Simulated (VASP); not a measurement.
# CsI (Fm-3m) in VASP: a series of runs

One crystal, CsI, is run at these levels: PBEsol; tasks: single point.

Program: VASP 6.6.1. These are calculated values, not measurements. Logs are shortened: lines on timing, memory, paths and dates and some standing lists are left out, and cuts for length are marked.

### 1 The crystal as given

The structure is cubic, space group Fm-3m (No. 225). The conventional cell has a = 7.810 Å, b = 7.810 Å, c = 7.810 Å, α = 90.00°, β = 90.00°, γ = 90.00°. Around Cs (site symmetry m-3m) lie 6 I at 3.91 Å. I (site symmetry m-3m) is surrounded by 6 Cs at 3.91 Å.

The cell comes from a database or a generator and needn't be the stable form of this composition.

### 2 Single point, PBEsol

INCAR reads:

```
SYSTEM = CsI
ADDGRID = .False. ; ALGO = Normal
EDIFF = 0.01 ; ENCUT = 460
GGA = PS ; ISIF = 2
ISMEAR = 0 ; LASPH = .True.
LCHARG = .False. ; LREAL = .False.
LWAVE = .False. ; NELM = 100
PREC = Accurate ; SIGMA = 0.05
```

KPOINTS reads:

```
k-points
0
Gamma
  4 4 4
  0 0 0
```

POSCAR reads:

```
CsI
1.0
    0.0000000000      3.9050812520      3.9050812520
    3.9050812520      0.0000000000      3.9050812520
    3.9050812520      3.9050812520      0.0000000000
Cs I
1 1
Direct
    0.0000000000      0.0000000000      0.0000000000
    0.5000000000      0.5000000000      0.5000000000
```

Potentials or basis: VASP PAW PBE potentials, release 64 (Cs_sv, I).

On the command line:

```bash
$ cat potpaw_PBE.64/Cs_sv/POTCAR potpaw_PBE.64/I/POTCAR > POTCAR
$ mpirun -np 1 vasp_std > vasp.out
```

OUTCAR:

```text
SYSTEM = CsI
   EDIFF = 0.01
   ENCUT = 460
   GGA = PS
   ISIF = 2
   ISMEAR = 0
   LASPH = .True.
   LREAL = .False.
   NELM = 100
   PREC = Accurate

 Found      8 irreducible k-points:

 Following reciprocal coordinates:
            Coordinates               Weight
  0.000000  0.000000  0.000000      1.000000
  0.250000  0.000000  0.000000      8.000000
  0.500000  0.000000  0.000000      4.000000
  0.250000  0.250000  0.000000      6.000000
  0.500000  0.250000  0.000000     24.000000
 -0.250000  0.250000  0.000000     12.000000
   k-points           NKPTS =      8   k-points in BZ     NKDIM =      8   number of bands    NBANDS=     12
   number of dos      NEDOS =    301   number of ions     NIONS =      2
   total plane-waves  NPLWV =  64000
   dimension x,y,z NGX =    40 NGY =   40 NGZ =   40
   dimension x,y,z NGXF=    80 NGYF=   80 NGZF=   80
   ions per type =               1   1
   NGX,Y,Z   is equivalent  to a cutoff of  12.04, 12.04, 12.04 a.u.
   NGXF,Y,Z  is equivalent  to a cutoff of  24.08, 24.08, 24.08 a.u.
 SYSTEM =  CsI
   PREC   = accura    normal or accurate (medium, high low for compatibility)
   ISTART =      0    job   : 0-new  1-cont  2-samecut
   ICHARG =      2    charge: 1-file 2-atom 10-const
   ISPIN  =      1    spin polarized calculation?
   LNONCOLLINEAR =      F non collinear calculations
   LSORBIT =      F    spin-orbit coupling
   LASPH  =      T    aspherical Exc in radial PAW
   ENCUT  =  460.0 eV  33.81 Ry    5.81 a.u.   9.66  9.66  9.66*2*pi/ulx,y,z
   NELM   =    100;   NELMIN=  2; NELMDL= -5     # of ELM steps
   EDIFF  = 0.1E-01   stopping-criterion for ELM
   LREAL  =      F    real-space projection
   EDIFFG = 0.1E+00   stopping-criterion for IOM
   NSW    =      0    number of steps for IOM
   IBRION =     -1    ionic relax: 0-MD 1-quasi-New 2-CG
   NFREE  =      0    steps in history (QN), initial steepest desc. (CG)
   ISIF   =      2    stress and relaxation
   ISYM   =      2    0-nonsym 1-usesym 2-fastsym
   POTIM  = 0.5000    time-step for ionic-motion
   TEBEG  =    0.0;   TEEND  =   0.0 temperature during run
   PSTRESS=    0.0 pullay stress
   NELECT =      16.0000    total number of electrons
   NUPDOWN=      -1.0000    fix difference up-down
   EMIN   =  10.00;   EMAX   =-10.00  energy-range for DOS
   EFERMI =   0.00;   METHOD = LEGACY
   ISMEAR =     0;   SIGMA  =   0.05  broadening in eV -4-tet -1-fermi 0-gaus
   EFERMI_NEDOS =   21; number of points for ismear=-14 and -15
   IALGO  =     38    algorithm
   IMIX   =      4    mixing-type and parameters
     AMIX     =   0.40;   BMIX     =  1.00
     AMIX_MAG =   1.60;   BMIX_MAG =  1.00
  volume/ion in A,a.u.               =      59.55       401.87
  Fermi-wavevector in a.u.,A,eV,Ry     =   0.838445  1.584432  9.564767  0.702991
  Thomas-Fermi vector in A             =   1.952501
   LORBIT       =      0    0 simple, 1 ext, 2 COOP (PROOUT), +10 PAW based schemes
   GGA     = PS    functional components
   LHFCALC =     F    Hartree Fock is set to
   AEXX    =    0.0000 exact exchange contribution
   IVDW    =     0    specifies the selected vdW correction
   LEPSILON=     F    determine dielectric tensor
   LRPA    =     F    only Hartree local field effects (RPA)
 non-spin polarized calculation
 Gauss-broadening in eV      SIGMA  =   0.05
  energy-cutoff  :      460.00
  volume of cell :      119.10
 maximum number of plane-waves:      2698
 NGX is ok and might be reduce to    40
   NGX = 19   NGY = 19   NGZ = 19

 number of electron      15.9999997 magnetization

 Free energy of the ion-electron system (eV)
  ---------------------------------------------------
  ext. energy  EPLUGINS =         0.00000000
  ---------------------------------------------------
  free energy    TOTEN  =        -5.75442087 eV

  energy without entropy =       -5.75442087  energy(sigma->0) =       -5.75442087

 E-fermi :  -0.6120     XC(G=0):  -6.8837

 val. band max:       -0.8426192871   @ k =   0.0000   0.0000   0.0000
 cond. band min:       2.9102832514   @ k =   0.0000   0.0000   0.0000
 fundamental gap:      3.7529025385
 Fermi energy:        -0.6119733484

 k-point     1 :       0.0000    0.0000    0.0000
  band No.  band energies     occupation
      1     -20.8109      2.00000
      2     -11.0593      2.00000
      3      -7.5877      2.00000
      4      -7.5877      2.00000
      5      -7.5877      2.00000
      6      -0.8426      2.00000
      7      -0.8426      2.00000
      8      -0.8426      2.00000
      9       2.9103      0.00000
     10       4.7590      0.00000
     11       4.7590      0.00000
     12       4.7590      0.00000

 k-point     2 :       0.2500    0.0000    0.0000
  band No.  band energies     occupation
      1     -20.8071      2.00000
      2     -11.0784      2.00000
      3      -7.5895      2.00000
      4      -7.5895      2.00000
      5      -7.5678      2.00000
      6      -1.2911      2.00000
      7      -1.0193      2.00000
      8      -1.0192      2.00000
      9       3.9612      0.00000
     10       4.7843      0.00000
     11       5.3260      0.00000
     12       5.3260      0.00000

 k-point     3 :       0.5000    0.0000    0.0000
  band No.  band energies     occupation
      1     -20.8034      2.00000
      2     -11.0973      2.00000
      3      -7.5913      2.00000
      4      -7.5913      2.00000
      5      -7.5480      2.00000
      6      -1.6358      2.00000
      7      -1.1784      2.00000
      8      -1.1784      2.00000
      9       4.8876      0.00000
     10       5.4023      0.00000
     11       6.4588      0.00000
     12       6.4588      0.00000

 k-point     4 :       0.2500    0.2500    0.0000
  band No.  band energies     occupation
      1     -20.8060      2.00000
      2     -11.0647      2.00000
      3      -7.6200      2.00000
      4      -7.6200      2.00000
      5      -7.5855      2.00000
      6      -1.3454      2.00000
      7      -0.9104      2.00000
      8      -0.9104      2.00000
      9       3.9307      0.00000
     10       4.0134      0.00000
     11       5.6448      0.00000
     12       5.9434      0.00000

 k-point     5 :       0.5000    0.2500    0.0000
  band No.  band energies     occupation
      1     -20.8024      2.00000
      2     -11.0633      2.00000
      3      -7.6661      2.00000
      4      -7.6223      2.00000
      5      -7.6065      2.00000
      6      -1.3489      2.00000
      7      -1.1221      2.00000
      8      -1.0623      2.00000
      9       4.2609      0.00000
     10       5.1933      0.00000
     11       6.3534      0.00000
     12       6.5296      0.00000

 k-point     6 :      -0.2500    0.2500    0.0000
  band No.  band energies     occupation
      1     -20.8035      2.00000
      2     -11.0771      2.00000
      3      -7.6604      2.00000
      4      -7.5919      2.00000
      5      -7.5629      2.00000
      6      -1.4766      2.00000
      7      -1.1627      2.00000
      8      -1.0127      2.00000
      9       4.7449      0.00000
     10       4.8534      0.00000
     11       5.7826      0.00000
     12       5.9479      0.00000

 [... further k-points ...]
[... 5 lines left out ...]
  --------------------------------------------------------------------------------------
  -------------------------------------------------------------------------------------
  Total       -0.3943638     -0.3943638     -0.3943638     -0.0000000     -0.0000000      0.0000000
  in kB       -5.3050244     -5.3050244     -5.3050244     -0.0000000     -0.0000000      0.0000000
  external PRESSURE =      -5.3050244 kB  Pullay stress =       0.0000000 kB

 VOLUME and BASIS-vectors are now :
 -----------------------------------------------------------------------------
  energy-cutoff  :      460.00
  volume of cell :      119.10
      direct lattice vectors                 reciprocal lattice vectors
     0.000000000  3.905081252  3.905081252    -0.128038309  0.128038309  0.128038309
     3.905081252  0.000000000  3.905081252     0.128038309 -0.128038309  0.128038309
     3.905081252  3.905081252  0.000000000     0.128038309  0.128038309 -0.128038309

 POSITION                                       TOTAL-FORCE (eV/Angst)
 -----------------------------------------------------------------------------------
      0.00000      0.00000      0.00000         0.000000     -0.000000     -0.000000
      3.90508      3.90508      3.90508        -0.000000      0.000000      0.000000
 -----------------------------------------------------------------------------------
    total drift:                                0.000000     -0.000000     -0.000000

  FREE ENERGIE OF THE ION-ELECTRON SYSTEM (eV)
  ---------------------------------------------------
  free  energy   TOTEN  =        -5.7544208661 eV

  energy  without entropy=       -5.7544208661  energy(sigma->0) =       -5.75442087
```

Wall time 5.9 s (1 thread of AMD EPYC 9R45 (Zen 5), shared host); peak memory 0.19 GiB.

The run converged, but some of its settings lie outside the range that counts as converged, so its numbers aren't taken as properties of the crystal.

What came out:

```yaml
Free_energy: -5.7544 eV
Pressure: -0.5 GPa
Band_gap_on_the_k_mesh: 3.75 eV, direct
```

Caveat: the PAW data sets were made with another functional, which shifts forces and pressure a little; spin-orbit coupling is left out, which moves the levels of the heavy elements.

### 3 Single point, PBEsol

INCAR is that of step 2.

KPOINTS is that of step 2.

POSCAR reads:

```
CsI
1.0
    0.0000000000      3.9050812520      3.9050812520
    3.9050812520      0.0000000000      3.9050812520
    3.9050812520      3.9050812520      0.0000000000
Cs I
1 1
Direct
    0.0068730000      0.0052240000      0.0037130000
    0.4739350000      0.5114000000      0.5078310000
```

Potentials or basis: VASP PAW PBE potentials, release 64 (Cs_sv, I).

On the command line:

```bash
$ cat potpaw_PBE.64/Cs_sv/POTCAR potpaw_PBE.64/I/POTCAR > POTCAR
$ mpirun -np 1 vasp_std > vasp.out
```

It took 17 s on 1 thread of AMD EPYC 9R45 (Zen 5), shared host; peak memory 0.22 GiB.

These settings aren't checked as converged: the numbers below hold their error.

Results:

- Free energy: -5.7463 eV
- Pressure: -0.5 GPa
- Largest force: 0.100 eV/Å
- Band gap on the k mesh: 3.76 eV, direct

Caveat: the PAW data sets were made with another functional, which shifts forces and pressure a little; spin-orbit coupling is left out, which moves the levels of the heavy elements.

### 4 Single point, PBEsol

Edit INCAR of step 3 so:

```diff
@@ -2,3 +2,3 @@
 ADDGRID = .False. ; ALGO = Normal
-EDIFF = 0.01 ; ENCUT = 460
+EDIFF = 0.001 ; ENCUT = 460
 GGA = PS ; ISIF = 2
```

KPOINTS is that of step 3.

POSCAR reads:

```
CsI
1.0
    0.0000000000      3.9050812520      3.9050812520
    3.9050812520      0.0000000000      3.9050812520
    3.9050812520      3.9050812520      0.0000000000
Cs I
1 1
Direct
    0.0000000000      0.0000000000      0.0000000000
    0.5000000000      0.5000000000      0.5000000000
```

On the command line:

```bash
$ cat potpaw_PBE.64/Cs_sv/POTCAR potpaw_PBE.64/I/POTCAR > POTCAR
$ mpirun -np 1 vasp_std > vasp.out
```

It took 6.8 s on 1 thread of AMD EPYC 9R45 (Zen 5), shared host; peak memory 0.19 GiB.

The run converged, but some of its settings lie outside the range that counts as converged, so its numbers aren't taken as properties of the crystal.

What came out:

```yaml
Free_energy: -5.7546 eV
Pressure: -0.6 GPa
Band_gap_on_the_k_mesh: 3.76 eV, direct
```

Caveat: the PAW data sets were made with another functional, which shifts forces and pressure a little; spin-orbit coupling is left out, which moves the levels of the heavy elements.

### 5 Single point, PBEsol

INCAR is that of step 4.

KPOINTS is that of step 4.

POSCAR reads:

```
CsI
1.0
    0.0000000000      3.9050812520      3.9050812520
    3.9050812520      0.0000000000      3.9050812520
    3.9050812520      3.9050812520      0.0000000000
Cs I
1 1
Direct
    0.0068730000      0.0052240000      0.0037130000
    0.4739350000      0.5114000000      0.5078310000
```

On the command line:

```bash
$ cat potpaw_PBE.64/Cs_sv/POTCAR potpaw_PBE.64/I/POTCAR > POTCAR
$ mpirun -np 1 vasp_std > vasp.out
```

Run time: 19 s. Hardware: 1 thread of AMD EPYC 9R45 (Zen 5), shared host; peak memory 0.22 GiB.

The run converged, but some of its settings lie outside the range that counts as converged, so its numbers aren't taken as properties of the crystal.

Results:

| Quantity | Value |
| --- | --- |
| Free energy | -5.7465 eV |
| Pressure | -0.5 GPa |
| Largest force | 0.103 eV/Å |
| Band gap on the k mesh | 3.77 eV, direct |

Caveat: the PAW data sets were made with another functional, which shifts forces and pressure a little; spin-orbit coupling is left out, which moves the levels of the heavy elements.

### 6 For comparison

An earlier run on the cell as given: functional PBE; potentials or basis VASP PAW PBE potentials, release 64 (Cs_sv, I); cutoff 520 eV; k mesh 6 × 6 × 6; occupations fermi-dirac, width 0.05 eV; no spin polarisation.

- Pressure: 0.2 GPa
- Band gap on the k mesh: 3.90 eV, direct
